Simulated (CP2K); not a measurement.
Runs of CP2K 2026.2 on LiBr. Symmetry: Fm-3m, No. 225, cubic system. Conventional cell: a = 5.501 Å, b = 5.501 Å, c = 5.501 Å, α = 90.00°, β = 90.00°, γ = 90.00°. Br (site symmetry m-3m) has 6 Li at 2.75 Å as nearest neighbours. Li (site symmetry m-3m) is surrounded by 6 Br at 2.75 Å. 

```tsv
level	potentials or basis	smearing	EPS_DEFAULT	NGRIDS	points a segment of the path (NPOINTS)	bands added on the path	CUTOFF of the grids	gap on the mesh (eV)	pressure (GPa)
LDA	GTH_POTENTIALS Br GTH-PADE-q7, Li GTH-PADE-q3; TZVP-MOLOPT-PBE-GTH basis	fermi-dirac 0.0259 eV	1.0E-10	4	10	2	450 Ry	4.60	-2.6
PBEsol	POTENTIAL_UZH Br GTH-PBE-q7, Li GTH-PBE-q3; TZVP-MOLOPT-PBE-GTH basis	fermi-dirac 0.05 eV	1.0E-9	5	8	4	450 Ry	(b)	(a)
r2SCAN	POTENTIAL_UZH Br GTH-SCAN-q7, Li GTH-SCAN-q3; TZVP-MOLOPT-SCAN-GTH basis	fermi-dirac 0.05 eV	1.0E-10	5	8	4	675 Ry	5.73	-0.2
TB-mBJ	POTENTIAL_UZH Br GTH-PBE-q7, Li GTH-PBE-q3; TZVP-MOLOPT-PBE-GTH basis	fermi-dirac 0.01 eV	1.0E-9	4	6	6	675 Ry	5.44	-
```

Alike in all rows: task band structure; no spin polarisation; cell as given; k mesh 8 × 8 × 8.

Q: Fill in the values left out.

A: (a) -0.9; (b) 4.64.

Caveats: the basis of atomic orbitals isn't converged, which shifts pressures, moduli and gaps; the potentials were made for another functional, which shifts forces and pressure (some runs); this is a model potential without an energy functional, so only levels have meaning (some runs).

A k mesh can miss the band edges, and the runs leave out spin-orbit coupling on Br.

Wall-clock times with 2 atoms in the input: PBEsol band structure, 9.9 s; LDA band structure, 12 s; r2SCAN band structure, 29 s; TB-mBJ band structure, 32 s. They ran on one thread of Arm Neoverse V2. Launch command: `OMP_NUM_THREADS=1 cp2k.psmp -i libr_bands.inp -o libr_bands.out`. The times give a sense of scale, and aren't a controlled comparison. The hosts were shared, so the times are rough.
